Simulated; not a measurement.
**Bands of AgCl**

```
Ag Cl
1.0
     3.92688    0.00000    0.00000
     0.00000    4.00305    0.00000
    -0.54915    0.00000    5.57242
Ag Cl
2 2
Direct
  0.18402 0.25000 0.21808
  0.81598 0.75000 0.78192
  0.70766 0.75000 0.26256
  0.29234 0.25000 0.73744
```

Atoms are numbered in the order listed.

The conventional cell has a = 3.927 Å, b = 4.003 Å, c = 5.599 Å, α = 90.00°, β = 95.63°, γ = 90.00°. Ag (atom 1) is surrounded by 6 Cl at 2.77 to 2.90 Å. Around Cl (atom 3) lie 6 Ag at 2.77 to 2.90 Å.

The cell is the one relaxed in the Materials Project (mp-570687), not relaxed further here; entries there can be hypothetical.

Method: DFT, r2SCAN, all-electron LAPW, scalar-relativistic.

The runs use a Γ-centred 8×8×6 k mesh, Fermi–Dirac smearing of 0.03 eV, basis error target 0.5 meV/atom, no spin polarisation.

Points in fractions of the reciprocal vectors of this cell: Γ (0, 0, 0), Z (0, 0.5, 0), D (0, 0.5, 0.5), B (0, 0, 0.5), A (-0.5, 0, 0.5), E (-0.5, 0.5, 0.5), C2 (-0.5, 0.5, 0). The path joins them by straight lines in the order Γ–Z–D–B–Γ–A–E–Z–C2; legs that retrace an earlier one aren't tabulated. Energies are in eV from the top of the valence band.

(1) Is there a gap, and where are the band edges?

(2) List the levels between -5 and 5 eV at the symmetry points.

## Answers

(1) 1.40 eV, indirect from A (-0.5, 0, 0.5) to Γ.

(2) 
Γ: -4.14, -3.05, -2.99, -2.75, -2.65, -2.57, -2.53, -2.43, -2.39, -2.19, -2.18, -1.96, -1.94, -1.63 (×2), -1.41, 1.40, 3.27
Z: -4.53 (×2), -3.87 (×2), -3.53 (×2), -2.30 (×2), -2.05 (×2), -1.67 (×2), -1.39 (×2), -0.12 (×2)
D: -4.98 (×2), -4.07 (×2), -3.67 (×2), -2.19 (×2), -2.05 (×2), -1.65 (×2), -0.23 (×2), -0.08 (×2), 4.72 (×2)
B: -4.32, -4.03, -3.13, -2.99, -2.85, -2.79, -2.53, -2.18, -2.17, -2.13, -2.07, -2.06, -1.67, -1.56, -1.41, -1.00, 3.49, 4.08
A: -4.84, -4.19, -4.09, -3.94, -3.56, -2.20, -2.01, -1.99, -1.89, -1.84, -1.73, -0.29, -0.14, -0.11, 0.00, 4.19
E: -4.10 (×2), -3.79 (×2), -3.59 (×2), -2.31 (×2), -1.96 (×2), -1.88 (×2), -1.62 (×2), -1.11 (×2), 4.49 (×2)
C2: -4.13 (×2), -3.22 (×2), -3.01 (×2), -2.61 (×2), -2.07 (×2), -1.93 (×2), -1.76 (×2), -1.52 (×2), 3.08 (×2)

Time and hardware: the run behind this (4 atoms in its input) needed 1.7 min of wall time on one thread of Arm Neoverse V2. Command: `dft run input.yaml --threads 1 --pin off --max-ram 4096MiB --backend cpu --events-out ev --progress --plain --runs-dir out`. The host was shared, so the time is rough. The program was a development build.
